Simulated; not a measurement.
Input and command of a calculation (plane waves; scalar-relativistic PAW potentials unless the input names others):

```yaml
crystal:
  lattice:
    - [4.8116544477, 0.0, 0.0]
    - [0.0, 4.8116544477, 0.0]
    - [0.0, 0.0, 4.8116544477]
  atoms:
    - { symbol: Ag, position: [0.25, 0.25, 0.25] }
    - { symbol: Ag, position: [0.25, 0.75, 0.75] }
    - { symbol: Ag, position: [0.75, 0.75, 0.25] }
    - { symbol: Ag, position: [0.75, 0.25, 0.75] }
    - { symbol: O, position: [0.0, 0.0, 0.0] }
    - { symbol: O, position: [0.5, 0.5, 0.5] }
basis:
  ecutwfc: 420
kpoints:
  mp_grid: { grid: [8, 8, 8] }
hamiltonian:
  xc: pbe
scf:
  occupations: { method: gaussian, width: 5.0 }
  max_iter: 60
output:
  forces: true
  eigenvalues: true
  stress: true
```

```bash
dft run input.yaml --threads 2 --pin off --max-ram 5120MiB --backend cpu --events-out ev --progress --plain --runs-dir out
```

Abridged log:
```
band count auto-derived: 94 (N_el = 88.0; filled up to band 44; 53 by the electrons, moments and atoms)
Pseudopotentials: kind: paw
Pseudopotential: Ag, paw, valence charge 19, recommended cutoff 420 eV (normal)
Pseudopotential: O, paw, valence charge 6, recommended cutoff 420 eV (normal)
Functional definition: PBE
Crystal: 6 atoms, lattice volume = 111.400 Å³
Basis set: ecut = 420 eV, 2109 PW (Γ), exchange–correlation on 72×72×72 points (8 copies of the dense FFT grid, shifted against one another)
Bands: 94, of which v1, the nominal top of the filled ones, is band 44 counted from 1 (43 counted from 0)
Symmetry: 48 space group operations
Space group: Pn-3m (ITA 224), of the structure as read, at distance tolerance 4.8e-5 Å
k-points: 35 of 512
Initial density: superposition of atomic densities (neutral atoms: chi_scale 0, normalization atom), corrected by the library's trained network
Initial wavefunctions: pseudopotential atomic-orbital guess
Functional: x = pbe(κ = 0.804, μ = 0.21951497), c = pbe(β = 0.06672455)
SCF iter   1: F=—  HF=-31509.490682 eV  |F-HF|=—  |Δ(HF+E_count)|=         —  Δρ=5.72e-2  dr2=4.59e0  ethr=1.77e-3  ⟨swp⟩=9.5  Hψ=16398  notcnv=0
SCF iter   2: F=—  HF=-31508.720223 eV  |F-HF|=—  |Δ(HF+E_count)|=   7.70e-1  Δρ=4.16e-2  dr2=1.33e0  ethr=1.77e-3  ⟨swp⟩=2.0  Hψ=5322  notcnv=0
SCF iter   3: F=—  HF=-31508.526569 eV  |F-HF|=—  |Δ(HF+E_count)|=   1.94e-1  Δρ=1.13e-2  dr2=1.50e-1  ethr=1.51e-3  ⟨swp⟩=3.1  Hψ=5930  notcnv=0
SCF iter   4: F=—  HF=-31508.497812 eV  |F-HF|=—  |Δ(HF+E_count)|=   2.88e-2  Δρ=1.92e-3  dr2=5.14e-3  ethr=1.71e-4  ⟨swp⟩=1.8  Hψ=4139  notcnv=0
SCF iter   5: F=—  HF=-31508.498041 eV  |F-HF|=—  |Δ(HF+E_count)|=   2.29e-4  Δρ=2.18e-4  dr2=4.82e-5  ethr=5.84e-6  ⟨swp⟩=2.4  Hψ=3984  notcnv=0
SCF iter   6: F=—  HF=-31508.498052 eV  |F-HF|=—  |Δ(HF+E_count)|=   1.05e-5  Δρ=1.40e-5  dr2=1.19e-7  ethr=5.47e-8  ⟨swp⟩=2.0  Hψ=4517  notcnv=0
SCF iter   7: F=-31508.498052 eV  HF=-31508.498052 eV  |F-HF|=9.87e-9  |Δ(HF+E_count)|=   3.40e-7  Δρ=2.61e-6  dr2=4.90e-9  ethr=1.14e-10  ⟨swp⟩=11.5  Hψ=16015  notcnv=0
SCF 1 converged in 7 iterations: F = -31508.498052 eV  dr2 = 4.90e-9
SCF converged after 7 iterations
Free energy (F): -31508.498052 eV
Harris-Foulkes:  -31508.498052 eV  (|F-HF|=9.87e-9)
Internal energy: -31470.760228 eV  (E = F + TS)
E sigma→0 (E₀):  -31489.629140 eV
Entropy (-TS):   -37.737825 eV (-6289.637 meV/atom)
Fermi energy:    11.378720 eV
--- Forces (eV/Å), atoms counted from 1 ---
  atom   1  Ag     0.00000000     0.00000000     0.00000000
  atom   2  Ag     0.00000000     0.00000000     0.00000000
  atom   3  Ag     0.00000000     0.00000000     0.00000000
  atom   4  Ag     0.00000000     0.00000000     0.00000000
  atom   5  O      0.00000000     0.00000000     0.00000000
  atom   6  O      0.00000000     0.00000000     0.00000000
--- Stress (GPa, compression-positive) ---
       17.849563       0.000000       0.000000
        0.000000      17.849563       0.000000
        0.000000       0.000000      17.849563
  P = ⅓ Tr σ = 17.8496 GPa (178.496 kbar)
```

Problem. What is wrong with this input?

Solution. The fault is a smearing of electronvolts (scf.occupations: {"method": "gaussian", "width": 0.1} → {"method": "gaussian", "width": 5.0}, the first being the value of the sound run). Setting it back cures it. The run converged all the same, with an energy at zero smearing 509 meV/atom above the reference's, pressure 17.85 GPa, largest force 0.000 eV/Å, no gap on the mesh, so convergence alone doesn't show that an input is right. A reference run on usual settings, whose relaxation ended at this geometry, converged, and the end of its own relaxation has pressure 0.02 GPa, largest force 0.000 eV/Å, no gap on the mesh.

It took 5.8 s on 2 threads of Intel(R) Xeon(R) 6975P-C (Granite Rapids) (shared host), peak memory 0.6 GiB.